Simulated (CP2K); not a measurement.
ZrSnTe, 6 atoms in the cell. It takes space group P4/nmm (No. 129, tetragonal). The conventional cell has a = 4.097 Å, b = 4.097 Å, c = 8.786 Å, α = 90.00°, β = 90.00°, γ = 90.00°. Te (site symmetry 4mm) is surrounded by 5 Zr at 3.07 to 3.13 Å. Sn (site symmetry -4m2) is surrounded by 4 Sn at 2.90 Å and 4 Zr at 3.09 Å. Zr (site symmetry 4mm) has 5 Te at 3.07 to 3.13 Å and 4 Sn at 3.09 Å as nearest neighbours. The cell comes from a database or a generator and needn't be the stable form of this composition.

| Item | Value |
| --- | --- |
| Program | CP2K 2026.2 |
| Task | relaxation of cell and atoms |
| Functional | PBEsol |
| Potentials or basis | POTENTIAL_UZH Te GTH-PBE-q6, Sn GTH-PBE-q4, Zr GTH-PBE-q12; TZVP-MOLOPT-PBE-GTH basis |
| Density cutoff | 6123 eV |
| k mesh | 5 × 5 × 3 |
| Occupations | fermi-dirac, width 0.1 eV |
| Spin | no spin polarisation |
| Target pressure | 20 GPa |
| SCF solver | diagonalisation with k points |
| Quickstep method | GPW |
| EPS_DEFAULT | 1.0E-10 |
| EPS_SCF | 1.0E-6 |
| MAX_SCF | 100 |
| SCF_GUESS | ATOMIC |
| Mesh centred on Gamma | yes |
| CHOLESKY | OFF |
| EPS_EIGVAL | 1.0E-7 |
| MIXING METHOD | BROYDEN_MIXING |
| MIXING ALPHA | 0.4 |
| NBUFFER | 8 |
| NGRIDS | 5 |
| EXTRAPOLATION | USE_PREV_P |
| Basis sets | Te TZVP-MOLOPT-PBE-GTH-q6, Sn TZVP-MOLOPT-PBE-GTH-q4, Zr TZVP-MOLOPT-PBE-GTH-q12 |
| Potentials | Te GTH-PBE-q6 of POTENTIAL_UZH, Sn GTH-PBE-q4 of POTENTIAL_UZH, Zr GTH-PBE-q12 of POTENTIAL_UZH |
| ADDED_MOS | [24] |
| Optimiser | BFGS |
| Most steps | 40 |
| KEEP_SPACE_GROUP | yes |
| MPI ranks | 3 |
| Force threshold (eV/A) | 0.03 eV/Å |
| PRESSURE_TOLERANCE (bar) | 200 bar |
| Target pressure (GPa) | 20 GPa |
| REL_CUTOFF (Ry) | 60 Ry |
| MIXING BETA (1/bohr) | 1.5 1/bohr |
| CUTOFF of the grids | 450 Ry |

Potentials or basis: POTENTIAL_UZH Te GTH-PBE-q6, Sn GTH-PBE-q4, Zr GTH-PBE-q12; TZVP-MOLOPT-PBE-GTH basis.

The run is started by

```sh
$ OMP_NUM_THREADS=1 mpirun -n 3 cp2k.psmp -i zrsnte_vcrelax.inp -o zrsnte_vcrelax.out
```

Hardware: 3 MPI ranks on Arm Neoverse V1, with other jobs on the host.

Q: Estimate the wall time of this run.

A: It took 5.9 min on 3 MPI ranks on Arm Neoverse V1 (shared host). Counts: scf iterations 168, k points 38, basis 138, bands 46, force evaluations 16, ion steps 16.
